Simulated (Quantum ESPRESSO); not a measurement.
Write the native input for Quantum ESPRESSO 7.5 that does the following.

* Task: single point
* Functional: PBEsol
* Potentials or basis: GBRV 1.5 PBEsol
* Cutoff: 612 eV
* Density cutoff: 4898 eV
* k mesh: 11 × 11 × 5
* Occupations: fermi-dirac, width 0.05 eV
* Spin: collinear spin, ferromagnetic start
* Starting moments: [1.0, 0.0, 0.0, 0.0] μB
* Mixing beta: 0.3
* Most SCF iterations: 120
* SCF threshold: 8e-10 Ry

NaNiO2:

```
Ni Na O
1.0
     2.66500   -1.43000    0.00000
     2.66500    1.43000    0.00000
    -1.95766    0.00000    5.23600
Ni Na O
1 1 2
Direct
  0.00000 0.00000 0.00000
  0.50000 0.50000 0.50000
  0.72200 0.72200 0.20500
  0.27800 0.27800 0.79500
```

These files were run (other wordings do the same):

pw.in

```
&CONTROL
  calculation = 'scf'
  prefix = 'pwscf'
  outdir = './tmp'
  pseudo_dir = './pseudo'
  tprnfor = .true.
  tstress = .true.
  disk_io = 'low'
/
&SYSTEM
  ibrav = 0
  celldm(1) = 8
  nat = 4
  ntyp = 3
  ecutwfc = 45
  ecutrho = 360
  nbnd = 31
  occupations = 'smearing'
  smearing = 'fd'
  degauss = 0.00367493
  nspin = 2
  starting_magnetization(1) = 0.0556
  starting_magnetization(2) = 0
  starting_magnetization(3) = 0
/
&ELECTRONS
  conv_thr = 8d-10
  electron_maxstep = 120
  mixing_beta = 0.3
/
ATOMIC_SPECIES
Ni    58.6934 ni_pbesol_v1.4.uspp.F.UPF
Na    22.9898 na_pbesol_v1.5.uspp.F.UPF
O     15.9990 o_pbesol_v1.2.uspp.F.UPF
CELL_PARAMETERS alat
  0.6295150152660  -0.3377885447769   0.0000000000000
  0.6295150152660   0.3377885447769   0.0000000000000
 -0.4624299811257   0.0000000000000   1.2368251669807
ATOMIC_POSITIONS crystal
Ni     0.0000000000    0.0000000000    0.0000000000
Na     0.5000000000    0.5000000000    0.5000000000
O      0.7220000000    0.7220000000    0.2050000000
O      0.2780000000    0.2780000000    0.7950000000
K_POINTS automatic
11 11 5 0 0 0
```

pp_density.in

```
&INPUTPP
  prefix = 'pwscf'
  outdir = './tmp'
  filplot = 'density.dat'
  plot_num = 0
/
&PLOT
  nfile = 1
  filepp(1) = 'density.dat'
  iflag = 3
  output_format = 6
  fileout = 'density.cube'
/
```

pp_potential.in

```
&INPUTPP
  prefix = 'pwscf'
  outdir = './tmp'
  filplot = 'potential.dat'
  plot_num = 11
/
&PLOT
  nfile = 1
  filepp(1) = 'potential.dat'
  iflag = 3
  output_format = 6
  fileout = 'potential.cube'
/
```

pp_spin.in

```
&INPUTPP
  prefix = 'pwscf'
  outdir = './tmp'
  filplot = 'spin.dat'
  plot_num = 6
/
&PLOT
  nfile = 1
  filepp(1) = 'spin.dat'
  iflag = 3
  output_format = 6
  fileout = 'spin.cube'
/
```

Potentials or basis: GBRV 1.5 PBEsol.

Launch:

```console
$ OMP_NUM_THREADS=1 mpirun -n 2 pw.x -nk 2 -in pw.in > pw.out
$ OMP_NUM_THREADS=1 mpirun -n 1 pp.x -in pp_density.in > pp_density.out
$ OMP_NUM_THREADS=1 mpirun -n 1 pp.x -in pp_potential.in > pp_potential.out
$ OMP_NUM_THREADS=1 mpirun -n 1 pp.x -in pp_spin.in > pp_spin.out
```

It gave:

```
Pressure                                              : -6.1 GPa
Largest force                                         : 1.259 eV/Å
Band gap on the k mesh                                : none (metal or under the smearing width)
Net moment                                            : 1.00 μB per cell
Absolute moment                                       : 1.03 μB per cell
Site moments                                          : Ni +0.71; Na +0.00; O +0.12 μB
Valence electrons inside the program's atomic spheres : Ni 15.29; Na 7.97; O 5.29
```

Caveat: a cell with one magnetic atom can't hold antiferromagnetic order, which such compounds often take; semilocal functionals often make such compounds metallic where correlation or magnetic order opens a gap, which also shifts bond lengths; forces of over 1 eV/Å show positions far from the minimum, so gaps and moduli don't describe the material at rest.

Wall time 95 s on 2 MPI ranks on Intel(R) Xeon(R) 6975P-C (Granite Rapids), with other jobs on the host, peak memory 0.5 GiB a rank.
